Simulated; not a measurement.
The system is NaTiO2.

```
CELL_PARAMETERS angstrom
1.50659 0.86983 5.39905
-1.50659 0.86983 5.39905
0.00000 -1.73966 5.39905
ATOMIC_POSITIONS crystal
Ti 0.50000 0.50000 0.50000
Na 0.00000 0.00000 0.00000
O 0.23620 0.23620 0.23620
O 0.76380 0.76380 0.76380
```

The cell comes from a database or a generator and needn't be the stable form of this composition.

Base run:

```yaml
Program: an electronic-structure code
Functional: PBEsol
Potentials_or_basis: all-electron LAPW, scalar-relativistic
Cutoff: 339 eV
Density_cutoff: 1357 eV
Basis_error_allowed: 0.002 eV/atom
k_mesh: 10 × 10 × 10
Occupations: fermi-dirac, width 0.05 eV
Spin: no spin polarisation
Hubbard_terms: Ti d U = 6 eV
```

Its results: pressure 0.9 GPa; largest force 0.109 eV/Å.

Task: After a change of settings the same cell gave: pressure -9.6 GPa; largest force 0.199 eV/Å. Which change was it?
A. functional from PBEsol to LDA; hubbard terms from Ti d U = 6 eV to none
B. hubbard terms from Ti d U = 6 eV to none
C. potentials or basis from all-electron LAPW, scalar-relativistic to all-electron PAW datasets made for the crystal; hubbard terms from Ti d U = 6 eV to none
D. basis error allowed from 0.002 eV/atom to 0.001 eV/atom; hubbard terms from Ti d U = 6 eV to none

Result: A.

Caveats: an odd number of electrons without spin polarisation forces a metal; a magnetic or distorted state may lie lower; U is the effective U less J, on atomic orbitals that reach past the spheres (some runs); U without spin polarisation on a metal has little footing (some runs).

Not every run made on this cell is shown here.

Timing: 8 timed runs behind this (inputs of 4 atoms) needed 14 to 41 s of wall time each (median 32 s), on 2 threads of Arm Neoverse V1 or Arm Neoverse V2. Of these: LDA band structure, 24 s; PBEsol single point, 41 s. Launch command: `dft run input.yaml --threads 2 --pin off --max-ram 8192MiB --backend cpu --events-out ev --progress --plain --runs-dir out`. The times give a sense of scale, and aren't a controlled comparison. The hosts were shared, and the program was a development build.
